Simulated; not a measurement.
Crystal: HgS.

```
CELL_PARAMETERS angstrom
0.00000 2.79076 2.79076
2.79076 0.00000 2.79076
2.79076 2.79076 0.00000
ATOMIC_POSITIONS crystal
Hg 0.00000 0.00000 0.00000
S 0.50000 0.50000 0.50000
```

Measurements of this composition are mostly on another form, of space group No. 152.

Base run:

- Program: an electronic-structure code
- Functional: PBEsol
- Potentials or basis: built-in PAW
- Cutoff: 420 eV (not typed: the program's choice for these potentials)
- k mesh: 8 × 8 × 8
- Occupations: fermi-dirac, width 0.05 eV
- Spin: no spin polarisation

Its results: band gap on the k mesh none (metal or under the smearing width); pressure -4.9 GPa.

Q: After a change of settings the same cell gave: band gap on the k mesh none (metal or under the smearing width); pressure -7.1 GPa. Which change was it?
A. functional from PBEsol to RPBE
B. functional from PBEsol to LDA
C. k mesh from 8 × 8 × 8 to 6 × 6 × 6; spin from no spin polarisation to spin-orbit coupling, no magnetisation; potential files from those of the base run to others of the same set
D. functional from PBEsol to revPBE

A: B.

LDA binds more tightly than PBEsol, so the same cell stands under less pressure.

Caveats: spin-orbit coupling is left out, which moves the levels of the heavy elements; the PAW data sets come from PBE, with cores solved anew for the run's functional, which leaves a small shift of forces and pressure.

Runs at the PBE level aren't shown here.

Wall time of the runs with 2 atoms in the input: revPBE band structure, 1.9 s; RPBE band structure, 2 s; PBEsol band structure, 2 s; LDA band structure, 2.4 s; PBEsol band structure with spin-orbit coupling, 17 s. They ran on 2 threads of AMD EPYC 7R43 (Zen 3). This isn't a like-for-like benchmark. The hosts were shared with other jobs. The program was a development build.
